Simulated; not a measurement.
Wanted: the native input for a run.

```yaml
Task: relaxation of cell and atoms
Functional: RPBE
Dispersion: D3(BJ)
Potentials_or_basis: built-in PAW
Cutoff: "420 eV (not typed: the program's choice for these potentials)"
k_mesh: 8 × 8 × 8
Occupations: fermi-dirac, width 0.05 eV
Spin: no spin polarisation
```

AlAs:

```
As Al
1.0
     0.00000    2.83040    2.83040
     2.83040    0.00000    2.83040
     2.83040    2.83040    0.00000
As Al
1 1
Direct
  0.75000 0.75000 0.75000
  0.00000 0.00000 0.00000
```

The input as run:

input.yaml

```yaml
crystal:
  lattice:
    - [0.0, 2.8304, 2.8304]
    - [2.8304, 0.0, 2.8304]
    - [2.8304, 2.8304, 0.0]
  atoms:
    - { symbol: As, position: [0.75, 0.75, 0.75] }
    - { symbol: Al, position: [0.0, 0.0, 0.0] }
hamiltonian:
  xc: rpbe
  pseudopotentials: { kind: paw }
  dispersion: d3bj
kpoints:
  mp_grid: { grid: [8, 8, 8] }
scf:
  occupations: { method: fermi_dirac, width: 0.05 }
output:
  forces: true
  stress: true
relax:
  f_tol: 0.01
  max_steps: 40
  cell: { stress_tol: 0.05 }
```

Potentials or basis: built-in PAW.

Command:

```bash
$ dft run input.yaml --threads 2 --pin off --max-ram 5632MiB --backend cpu --events-out ev --progress --plain --runs-dir out
```

Results of the run:

- Relaxed volume: 20.82 Å³/atom
- Relaxed cell: a = 3.890 Å, b = 3.890 Å, c = 3.890 Å, α = 60.00°, β = 60.00°, γ = 60.00°
- Space group after relaxing (to 0.05 Å): F-43m (No. 216)
- Energy gained by relaxing: 37.8 meV/atom
- Ionic steps: 5
- Pressure after relaxing: 0.0 GPa
- Band gap on the k mesh: 1.35 eV

Caveat: the plane-wave basis is chosen anew once the cell has moved, so the energies of steps on either side of that aren't comparable; the PAW data sets come from PBE, with cores solved anew for the run's functional, which leaves a small shift of forces and pressure.

Wall time 17 s on 2 threads of Intel(R) Xeon(R) Processor @ 2.50GHz (Skylake/Cascade Lake) (shared host), peak memory 0.34 GiB.
